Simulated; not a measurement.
# AlN: short molecular dynamics

This session takes AlN and sets out to run short molecular dynamics at set temperatures.

Computed with an electronic-structure code (DFT PBE, scalar-relativistic, plane waves, PAW, unless a step's input says otherwise).

## (1) The system as given

The structure is hexagonal, space group P6_3/mmc (No. 194). The conventional cell has a = 3.312 Å, b = 3.312 Å, c = 4.188 Å, α = 90.00°, β = 90.00°, γ = 120.00°. Al (site symmetry -6m2) has 5 N at 1.91 to 2.09 Å as nearest neighbours. N (site symmetry -6m2) has 5 Al at 1.91 to 2.09 Å as nearest neighbours.

Structure file:

```cif
data_structure
_symmetry_space_group_name_H-M 'P 1'
_symmetry_Int_Tables_number 1
_cell_length_a 5.3391
_cell_length_b 5.3391
_cell_length_c 5.7368
_cell_angle_alpha 90.000
_cell_angle_beta 90.000
_cell_angle_gamma 103.316
_cell_volume 159.13
loop_
_atom_site_label
_atom_site_type_symbol
_atom_site_fract_x
_atom_site_fract_y
_atom_site_fract_z
_atom_site_occupancy
Al1 Al 0.87500 0.62500 0.83333 1
Al2 Al 0.12500 0.87500 0.33333 1
Al3 Al 0.37500 0.12500 0.83333 1
Al4 Al 0.62500 0.37500 0.33333 1
Al5 Al 0.12500 0.37500 0.16667 1
Al6 Al 0.37500 0.62500 0.66667 1
Al7 Al 0.62500 0.87500 0.16667 1
Al8 Al 0.87500 0.12500 0.66667 1
N1 N 0.12500 0.37500 0.83333 1
N2 N 0.37500 0.62500 0.33333 1
N3 N 0.62500 0.87500 0.83333 1
N4 N 0.87500 0.12500 0.33333 1
N5 N 0.87500 0.62500 0.16667 1
N6 N 0.12500 0.87500 0.66667 1
N7 N 0.37500 0.12500 0.16667 1
N8 N 0.62500 0.37500 0.66667 1
```

It goes back to an entry of the Materials Project, which need not be the stable form.

No relaxation comes first: the listed cell is the starting point.

## (2) The perfect supercell on the trajectory's mesh

The input, input.yaml:

```yaml
crystal:
  lattice:
    - [1.6560578709, 2.8683763727, -4.187563]
    - [1.6560578709, 2.8683763727, 4.187563]
    - [4.9681736127, -2.8683763727, 0.0]
  atoms:
    - { symbol: Al, position: [0.875, 0.625, 0.8333333333] }
    - { symbol: Al, position: [0.125, 0.875, 0.3333333333] }
    - { symbol: Al, position: [0.375, 0.125, 0.8333333333] }
    - { symbol: Al, position: [0.625, 0.375, 0.3333333333] }
    - { symbol: Al, position: [0.125, 0.375, 0.1666666667] }
    - { symbol: Al, position: [0.375, 0.625, 0.6666666667] }
    - { symbol: Al, position: [0.625, 0.875, 0.1666666667] }
    - { symbol: Al, position: [0.875, 0.125, 0.6666666667] }
    - { symbol: "N", position: [0.125, 0.375, 0.8333333333] }
    - { symbol: "N", position: [0.375, 0.625, 0.3333333333] }
    - { symbol: "N", position: [0.625, 0.875, 0.8333333333] }
    - { symbol: "N", position: [0.875, 0.125, 0.3333333333] }
    - { symbol: "N", position: [0.875, 0.625, 0.1666666667] }
    - { symbol: "N", position: [0.125, 0.875, 0.6666666667] }
    - { symbol: "N", position: [0.375, 0.125, 0.1666666667] }
    - { symbol: "N", position: [0.625, 0.375, 0.6666666667] }
  symmetry: { detect: false }
basis:
  ecutwfc: 420
kpoints:
  mp_grid: { grid: [2, 2, 2], shift: [0.5, 0.5, 0.5] }
hamiltonian:
  xc: pbe
scf:
  occupations: { method: gaussian, width: 0.1 }
output:
  forces: true
  stress: true
  eigenvalues: true
```

Run with:

```bash
dft run input.yaml --threads 4 --pin off --max-ram 5120MiB --backend cpu --events-out ev --progress --plain --runs-dir out
```

The program printed, shortened:

```text
Warning: RAYON_NUM_THREADS=4 ignored (pool sized by the plan → 4); use --threads N
[...]
Pseudopotentials: kind: paw
Pseudopotential: Al, paw, valence charge 3, recommended cutoff 420 eV (normal), Al.paw
Pseudopotential: N, paw, valence charge 5, recommended cutoff 420 eV (normal), N.paw
Functional definition: PBE
[...]
Crystal: 16 atoms, lattice volume = 159.134 Å³
Basis set: ecut = 420 eV, 3081 PW (Γ), exchange–correlation on 72×72×80 points (8 copies of the dense FFT grid, shifted against one another)
Bands: 48, of which v1, the nominal top of the filled ones, is band 32 counted from 1 (31 counted from 0)
Symmetry: 1 space group operations
k-points: 4 of 8 (time reversal used)
[...]
SCF iter   1: F=—  HF=-7392.166198 eV  |F-HF|=—  |Δ(HF+E_count)|=         —  Δρ=2.78e-3  dr2=1.06e-2  ethr=1.77e-3  ⟨swp⟩=9.5  Hψ=1024  notcnv=0  defer=5
[...]
SCF iter   6: F=-7392.162811 eV  HF=-7392.162811 eV  |F-HF|=2.74e-8  |Δ(HF+E_count)|=   2.34e-7  Δρ=9.24e-6  dr2=8.22e-8  ethr=1.56e-10  ⟨swp⟩=4.0  Hψ=738  notcnv=0
[...]
SCF converged after 6 iterations
Free energy (F): -7392.162811 eV
[...]
E sigma→0 (E₀):  -7392.162811 eV
Fermi energy:    10.809386 eV
[...]
--- Forces (eV/Å), atoms counted from 1 ---
  atom   1  Al    -0.00765279     0.00439832     0.00000171
  atom   2  Al    -0.00761084     0.00439735     0.00000149
  atom   3  Al    -0.00763209     0.00439370    -0.00000098
  atom   4  Al    -0.00762653     0.00436591    -0.00000150
  atom   5  Al     0.00764655    -0.00441311    -0.00000224
  atom   6  Al     0.00762363    -0.00437390    -0.00000086
  atom   7  Al     0.00764893    -0.00438501     0.00000265
  atom   8  Al     0.00760177    -0.00438425    -0.00000028
[...]
--- Stress (GPa, compression-positive) ---
        0.181602       0.257482      -0.000000
        0.257481       0.478987       0.000000
       -0.000000       0.000000       0.597513
  P = ⅓ Tr σ = 0.4194 GPa (4.194 kbar)
--- Band table (eV) ---
[...]
```

It took 0.53 s on 4 threads of an x86-64 CPU, shared host; peak memory 0.44 GiB.

## (3) Dynamics at 1200 K

30 steps of 8 fs with a Langevin thermostat, velocities drawn for 1200 K, at 1.04 times the reference volume.

input.yaml, as its differences from that of step 2:

```diff
@@ -2,5 +2,5 @@
   lattice:
-    - [1.6560578709, 2.8683763727, -4.187563]
-    - [1.6560578709, 2.8683763727, 4.187563]
-    - [4.9681736127, -2.8683763727, 0.0]
+    - [1.6778506052, 2.9061224957, -4.2426688325]
+    - [1.6778506052, 2.9061224957, 4.2426688325]
+    - [5.0335518155, -2.9061224957, 0.0]
   atoms:
@@ -22,3 +22,2 @@
     - { symbol: "N", position: [0.625, 0.375, 0.6666666667] }
-  symmetry: { detect: false }
 basis:
@@ -30,3 +29,5 @@
 scf:
-  occupations: { method: gaussian, width: 0.1 }
+  occupations: { method: fermi_dirac, width: 0.1034 }
+  lower_state_search: "off"
+  convergence: { dr2_threshold: 1.0e-07 }
 output:
@@ -34,2 +35,9 @@
   stress: true
-  eigenvalues: true
+md:
+  timestep: 8.0
+  n_steps: 30
+  ensemble: nvt_langevin
+  temperature: 1200.0
+  initial_velocities: maxwell_boltzmann
+  seed: 14440
+  friction: 0.02
```

Run with:

```bash
dft run input.yaml --threads 4 --pin off --max-ram 5120MiB --backend cpu --events-out ev --progress --plain --runs-dir out
```

The program printed, shortened:

```text
Warning: md: disabling space-group detection — thermal motion breaks the input geometry's symmetry, so no spatial operation reduces the k-mesh or symmetrises the density; time reversal is kept, so that k and −k are solved as one point where they differ and the mesh holds both, and exact [...]
Warning: output.stress: scf.convergence.dr2_threshold = 1e-7 eV (the SCF's general default) is looser than the 1.6e-9 eV advised for a printed stress (1e-10 eV for each atom of the cell: 16). What an SCF threshold leaves in a stress goes as its square root, and in the free energy as the [...]
Warning: RAYON_NUM_THREADS=4 ignored (pool sized by the plan → 4); use --threads N
[...]
[... 4 set-up lines as earlier in the session ...]
[...]
Crystal: 16 atoms, lattice volume = 165.499 Å³
Basis set: ecut = 420 eV, 3223 PW (Γ), exchange–correlation on 80×80×80 points (8 copies of the dense FFT grid, shifted against one another)
[...]
md step    29: t =   232.00 fs  T =   763.8 K  F+E_penalty+E_count = -7390.33870969 eV  E_kin = 1.579698 eV  P_inst = -1.7141 GPa  (9 SCF iters)
[...]
md step    30: t =   240.00 fs  T =  1014.5 K  F+E_penalty+E_count = -7390.38002037 eV  E_kin = 2.098112 eV  P_inst = -1.2812 GPa  (9 SCF iters)
SCF converged after 9 iterations
Free energy (F): -7390.380020 eV
[...]
E sigma→0 (E₀):  -7390.380020 eV
Fermi energy:    10.287921 eV
[...]
--- Forces (eV/Å), atoms counted from 1 ---
  atom   1  Al     1.54056011     0.96777397     1.42997885
  atom   2  Al     0.71498931    -0.64589420     0.27669792
  atom   3  Al     0.20048301    -1.84828278    -1.61927991
  atom   4  Al     0.09725560    -0.71567837    -0.58430381
  atom   5  Al     1.09833476    -0.21658595    -1.19568997
  atom   6  Al     1.44917488     0.63090898     1.32392779
  atom   7  Al     0.94505916    -0.21105682     1.44613302
  atom   8  Al    -1.04343064    -1.14769162    -0.53381144
[...]
--- Stress (GPa, compression-positive) ---
       -4.476447       1.726300      -0.307573
        1.726265      -3.110986      -0.030341
       -0.307570      -0.030326      -0.318380
  P = ⅓ Tr σ = -2.6353 GPa (-26.353 kbar)
--- MD trajectory: 30 steps, t = 0.0 → 240.0 fs ---
  final state: T = 1014.5 K   F+E_penalty+E_count = -7390.38002037 eV   E_kin = 2.098112 eV
```

Wall time 20 s (4 threads of an x86-64 CPU, shared host); peak memory 0.49 GiB.

## (4) Traces and frames

Step by step (energy changes from step 0; pressure with its kinetic part):

```
time (fs)  T (K)  potential (meV/atom)  pressure (GPa)
      0.0   1125                   0.0            -5.6
      8.0    805                  82.4            -3.1
     16.0    510                 137.0            -1.1
     24.0    972                  95.1            -1.0
     32.0    638                 164.3             1.2
     40.0   1209                 111.0             0.2
     48.0    754                 149.5             0.0
     56.0    804                 156.0            -0.2
     64.0   1141                 107.4            -1.9
     72.0   1289                  96.5            -2.4
     80.0   1099                 102.8            -2.1
     88.0    812                 129.7            -0.6
     96.0    899                 128.2             1.1
    104.0    888                 119.7             1.0
    112.0   1015                 104.6            -0.7
    120.0    712                 112.1            -1.4
    128.0    857                 124.5            -0.3
    136.0    968                 106.8            -1.3
    144.0    507                 135.8            -0.9
    152.0    816                 126.3            -0.1
    160.0    986                  83.0            -1.3
    168.0    878                  94.3            -1.9
    176.0    545                 153.7            -0.4
    184.0    852                 113.7            -1.1
    192.0    987                  78.8            -1.8
    200.0    903                 113.3            -0.7
    208.0    559                 175.2             0.8
    216.0    804                 154.2             0.2
    224.0    892                 120.3            -0.9
    232.0    764                 105.4            -1.7
    240.0   1014                 102.8            -1.3
```

Positions and forces at chosen times:

```xyz
16
Lattice="1.678 2.906 -4.243 1.678 2.906 4.243 5.034 -2.906 0.000" Properties=species:S:1:pos:R:3:forces:R:3 pbc="T T T" time_fs=160.0 T_K=986
Al    6.647    2.150   -1.256   -1.062    0.311    0.580
Al    3.282    2.205    3.140    1.330   -0.377    0.176
Al    5.038   -0.738   -1.246   -1.548   -0.879    0.941
Al    3.260    2.098   -1.224    1.298    0.702    0.196
Al    1.592    1.269    1.009    0.160   -0.020    0.010
Al    4.889    1.238    0.928    1.542    0.068   -0.197
Al    3.328    4.059    0.900   -0.742    1.850   -0.418
Al    4.959    1.171   -3.312    0.376    0.299    0.329
N     4.865   -0.586    1.047    1.162   -2.306   -0.230
N     3.368    2.253    0.984   -1.444   -0.807    0.543
N     6.564    2.192    1.096    1.250   -1.875   -0.624
N     3.331    2.136   -3.199   -1.656    1.061    0.302
N     3.318    4.231   -1.119   -0.632   -1.579   -0.475
N     4.925    1.076    3.275    0.204    2.032   -1.271
N     1.637    1.210   -0.948   -0.357   -0.143   -0.918
N     4.969    1.106   -1.193    0.118    1.663    1.057
16
Lattice="1.678 2.906 -4.243 1.678 2.906 4.243 5.034 -2.906 0.000" Properties=species:S:1:pos:R:3:forces:R:3 pbc="T T T" time_fs=240.0 T_K=1014
Al    6.696    2.150   -1.245    1.541    0.968    1.430
Al    3.400    2.170    3.153    0.715   -0.646    0.277
Al    5.118   -0.796   -1.174    0.200   -1.848   -1.619
Al    3.331    2.090   -1.168    0.097   -0.716   -0.584
Al    1.682    1.142    1.188    1.098   -0.217   -1.196
Al    5.043    1.101    0.718    1.449    0.631    1.324
Al    3.352    3.990    0.849    0.945   -0.211    1.446
Al    5.131    1.195   -3.314   -1.043   -1.148   -0.534
N     5.121   -0.745    1.036    0.100   -0.184   -1.364
N     3.431    1.998    0.866   -0.733    0.325   -0.129
N     6.761    1.892    0.942   -1.724    2.109   -0.661
N     3.333    2.163   -3.218    0.674   -0.296   -0.633
N     3.405    4.017   -1.077    0.411    0.711   -1.558
N     5.089    1.195    3.161   -0.311   -0.290    0.860
N     1.758    1.091   -1.299   -1.083    0.384    0.674
N     5.247    1.048   -1.399   -2.336    0.427    2.268
```

Pair distribution functions g(r) over the second half, up to half the cell's height:

```
r (Å)  Al-N  Al-Al
 1.65   0.0    0.0
 1.75   0.7    0.0
 1.85   4.8    0.0
 1.95   7.1    0.0
 2.05   4.0    0.0
 2.15   2.0    0.0
 2.25   0.8    0.0
 2.35   0.5    0.0
 2.45   0.3    0.0
 2.55   0.2    0.1
```

## (5) The last frame on a finer mesh

The input, input.yaml:

```yaml
crystal:
  lattice:
    - [1.6778506052, 2.9061224957, -4.2426688325]
    - [1.6778506052, 2.9061224957, 4.2426688325]
    - [5.0335518155, -2.9061224957, 0.0]
  atoms:
    - { symbol: Al, position: [0.9229933262, 0.629483594, 0.8127184441] }
    - { symbol: Al, position: [0.1617253078, 0.904794007, 0.3199399791] }
    - { symbol: Al, position: [0.4168361034, 0.1402012575, 0.8310928562] }
    - { symbol: Al, position: [0.6554850179, 0.3802521195, 0.3165685081] }
    - { symbol: Al, position: [0.1326507658, 0.412676531, 0.1523173047] }
    - { symbol: Al, position: [0.433125288, 0.6023131418, 0.6567127376] }
    - { symbol: Al, position: [0.6644831221, 0.8646796326, 0.1562247893] }
    - { symbol: Al, position: [0.9270582189, 0.1459614296, 0.6616714688] }
    - { symbol: "N", position: [0.1633316682, 0.4074782618, 0.8270816696] }
    - { symbol: "N", position: [0.4113228959, 0.6154687316, 0.3393420244] }
    - { symbol: "N", position: [0.6368380099, 0.8588380561, 0.8446592925] }
    - { symbol: "N", position: [0.9066610034, 0.1482296855, 0.3104538278] }
    - { symbol: "N", position: [0.8989730973, 0.6450499357, 0.1618459878] }
    - { symbol: "N", position: [0.1608900373, 0.9058506631, 0.6554097818] }
    - { symbol: "N", position: [0.4248125826, 0.1185889688, 0.1680758012] }
    - { symbol: "N", position: [0.69096631, 0.3613256733, 0.6916181385] }
basis:
  ecutwfc: 420
kpoints:
  mp_grid: { grid: [6, 6, 4] }
hamiltonian:
  xc: pbe
scf:
  occupations: { method: fermi_dirac, width: 0.1034 }
output:
  forces: true
  stress: true
  eigenvalues: true
  populations: true
  write_density: true
  write_potential: true
  elf: true
  volumetric_format: npy
```

Run with:

```bash
dft run input.yaml --threads 4 --pin off --max-ram 5120MiB --backend cpu --events-out ev --progress --plain --runs-dir out
```

The program printed, shortened:

```text
Warning: RAYON_NUM_THREADS=4 ignored (pool sized by the plan → 4); use --threads N
[...]
[... 4 set-up lines as earlier in the session ...]
[...]
Crystal: 16 atoms, lattice volume = 165.499 Å³
Basis set: ecut = 420 eV, 3223 PW (Γ), exchange–correlation on 80×80×80 points (8 copies of the dense FFT grid, shifted against one another)
Bands: 48, of which v1, the nominal top of the filled ones, is band 32 counted from 1 (31 counted from 0)
[... 1 set-up line as earlier in the session ...]
Space group: P1 (ITA 1), of the structure as read, at distance tolerance 5.5e-5 Å
k-points: 76 of 144 (time reversal used)
[...]
  atom   4  Al     0.10813049    -0.71769897    -0.57726347
  atom   5  Al     1.09201476    -0.20088403    -1.19553588
  atom   6  Al     1.44218532     0.63421594     1.32576248
  atom   7  Al     0.93291392    -0.21616295     1.44768260
  atom   8  Al    -1.05538087    -1.14261167    -0.54080610
[...]
--- Stress (GPa, compression-positive) ---
       -4.342239       1.512575      -0.298546
        1.512542      -3.258736      -0.053051
       -0.298544      -0.053035      -0.729955
  P = ⅓ Tr σ = -2.7770 GPa (-27.770 kbar)
--- Band table (eV; the first three rows and the last of 76) ---
[...]
--- Löwdin populations: 16 sites ---
  site symbol       q [e]
     0     Al      1.8900
     1     Al      1.9012
     2     Al      1.9010
     3     Al      1.8927
     4     Al      1.8929
     5     Al      1.9018
     6     Al      1.8866
     7     Al      1.8965
     8      N      6.0453
     9      N      6.0173
    10      N      6.0200
    11      N      6.0204
    12      N      6.0355
    13      N      6.0116
    14      N      6.0363
    15      N      6.0388
  spilling = 0.009565 (of n_electrons = 64.000000)
```

Wall time 9.5 s (4 threads of an x86-64 CPU, shared host); peak memory 0.77 GiB.

Per atom:

```
atom  Löwdin electrons
 Al1              1.89
 Al2              1.90
 Al3              1.90
 Al4              1.89
 Al5              1.89
 Al6              1.90
 Al7              1.89
 Al8              1.90
  N9              6.05
 N10              6.02
 N11              6.02
 N12              6.02
 N13              6.04
 N14              6.01
 N15              6.04
 N16              6.04
```

The Löwdin counts miss 0.61 of the 64 electrons, which the atomic orbitals do not span, so they are no charges.

Density in a lattice plane of the grid's cell (edges 5.41 and 5.81 Å, at 0.140 of the third edge), which holds Al and N.

Values in e/Å³, 12 rows by 12 columns:
```
0.08 0.09 0.11 0.14 0.14 0.14 0.15 0.14 0.11 0.08 0.07 0.07
0.14 0.16 0.17 0.17 0.08 0.06 0.08 0.19 0.18 0.15 0.13 0.12
0.13 0.22 0.23 0.24 0.15 0.08 0.15 0.26 0.26 0.23 0.14 0.08
0.08 0.21 0.25 0.23 0.19 0.14 0.17 0.22 0.25 0.24 0.10 0.06
0.12 0.18 0.17 0.15 0.11 0.08 0.09 0.12 0.15 0.17 0.13 0.10
0.31 0.17 0.11 0.08 0.07 0.05 0.05 0.07 0.09 0.16 0.32 0.42
0.84 0.28 0.12 0.09 0.10 0.11 0.10 0.09 0.13 0.35 1.08 1.60
2.05 0.48 0.17 0.17 0.31 0.43 0.36 0.21 0.21 0.68 2.81 3.57
1.51 0.42 0.20 0.35 1.15 2.27 1.60 0.51 0.25 0.56 2.09 2.95
0.43 0.21 0.17 0.44 2.04 3.57 3.02 0.75 0.22 0.24 0.50 0.65
0.12 0.09 0.11 0.30 1.08 2.21 1.50 0.44 0.14 0.09 0.12 0.14
0.06 0.06 0.08 0.17 0.38 0.58 0.44 0.19 0.09 0.06 0.05 0.05
```
Columns run along the first of these edges and rows up along the second, over one cell in 12 and 12 even steps from the bottom left corner. Atoms in the plane (fractional): Al at (0.42, 0.83), Al at (0.93, 0.66), N at (0.91, 0.31), N at (0.42, 0.17).

ELF in the same plane.

Ten even steps from '0' (0.00) to '9' (0.85):
```
1111112455542110000000
1221111000000111111111
2222221000000111111111
2222221000001222222101
0122233200013333221000
0123344420124444320000
0133444421123444420000
0133443321112333320000
2222222210011121122333
6421111100000001136898
8632110011110011368999
9863111233332113689999
9974123577765213799536
9974236899997423798304
9963248998899622589767
9752258973489731379999
7531268972379841247888
4211258998899741123555
1101147999998521001111
0000125899986310000000
```
Columns run along the first of these edges and rows up along the second, over one cell in 22 and 20 even steps from the bottom left corner. Atoms in the plane (fractional): Al at (0.42, 0.83), Al at (0.93, 0.66), N at (0.91, 0.31), N at (0.42, 0.17).

Both are smooth fields of the valence electrons: close to the nuclei they are not physical.

Outside the cores ELF peaks at 0.88 on the N–Al line, 0.8 Å from N; 0.86 in the shell around N, 0.8 Å from N.

## (6) Variant: lower_state_search off

input.yaml, as its differences from that of step 5:

```diff
@@ -30,10 +30,6 @@
   occupations: { method: fermi_dirac, width: 0.1034 }
+  lower_state_search: "off"
 output:
   forces: true
+  eigenvalues: true
   stress: true
-  eigenvalues: true
-  populations: true
-  write_density: true
-  write_potential: true
-  elf: true
-  volumetric_format: npy
```

Run with:

```bash
dft run input.yaml --threads 4 --pin off --max-ram 5120MiB --backend cpu --events-out ev --progress --plain --runs-dir out
```

The program printed, shortened:

```text
Warning: RAYON_NUM_THREADS=4 ignored (pool sized by the plan → 4); use --threads N
[...]
[... 4 set-up lines as earlier in the session ...]
[...]
Crystal: 16 atoms, lattice volume = 165.499 Å³
Basis set: ecut = 420 eV, 3223 PW (Γ), exchange–correlation on 80×80×80 points (8 copies of the dense FFT grid, shifted against one another)
Bands: 48, of which v1, the nominal top of the filled ones, is band 32 counted from 1 (31 counted from 0)
[... 2 set-up lines as earlier in the session ...]
k-points: 76 of 144 (time reversal used)
[...]
SCF converged after 7 iterations
Free energy (F): -7390.422248 eV
[...]
E sigma→0 (E₀):  -7390.422248 eV
Entropy (-TS):   -0.000000 eV (-0.000 meV/atom)
Fermi energy:    10.010428 eV
[...]
--- Forces (eV/Å), atoms counted from 1 ---
  atom   1  Al     1.54830539     0.97379803     1.42480705
  atom   2  Al     0.71810461    -0.64976916     0.26902507
  atom   3  Al     0.20293624    -1.85970453    -1.61242783
  atom   4  Al     0.10813092    -0.71769858    -0.57726359
  atom   5  Al     1.09201499    -0.20088462    -1.19553600
  atom   6  Al     1.44218560     0.63421618     1.32576232
  atom   7  Al     0.93291385    -0.21616259     1.44768241
  atom   8  Al    -1.05538122    -1.14261164    -0.54080623
[...]
--- Stress (GPa, compression-positive) ---
       -4.342236       1.512575      -0.298546
        1.512542      -3.258733      -0.053051
       -0.298544      -0.053036      -0.729952
  P = ⅓ Tr σ = -2.7770 GPa (-27.770 kbar)
--- Band table (eV; the first three rows and the last of 76) ---
[...]
```

Wall time 6.9 s (4 threads of an x86-64 CPU, shared host); peak memory 0.78 GiB.

```
    run     ending  energy change  pressure (GPa)  gap (eV)  force (eV/Å)  cycles   time
 step 5  converged              0            -2.8      2.68          3.30       7  9.5 s
variant  converged   0.0 meV/atom            -2.8      2.68          3.30       7  6.9 s
```

The changed input (search for lower states) leaves the energy the same to the digits printed.

Against the trajectory's mesh the free energy moves by -2.6 meV/atom and the forces by up to 0.042 eV/Å.

## (7) Results

| quantity | value |
| --- | --- |
| mean temperature, second half (1200 K run) | 815 K, spread 156 K |
| mean pressure, second half (1200 K run) | -0.9 GPa |
| mean potential energy above the perfect cell (1200 K run) | 127 meV/atom |
| mean square move, first to last frame (1200 K run) | Al 0.02, N 0.03 Å² |
| step 6, run with lower_state_search off (against step 5) | 0.0 meV/atom |

Over the second half of the 1200 K run the temperature averages 815 K, with a standard deviation of 156 K. Among the stored frames no atom gets farther than 0.4 Å from its first place (drift of the whole removed), against a shortest distance of 1.94 Å, so within this short run the atoms stay near their sites. The time step is far too long for these atoms, so these means are no properties of the system. The coarse mesh of the trajectory leaves force errors of up to 0.04 eV/Å. The trajectories are far too short for converged averages.
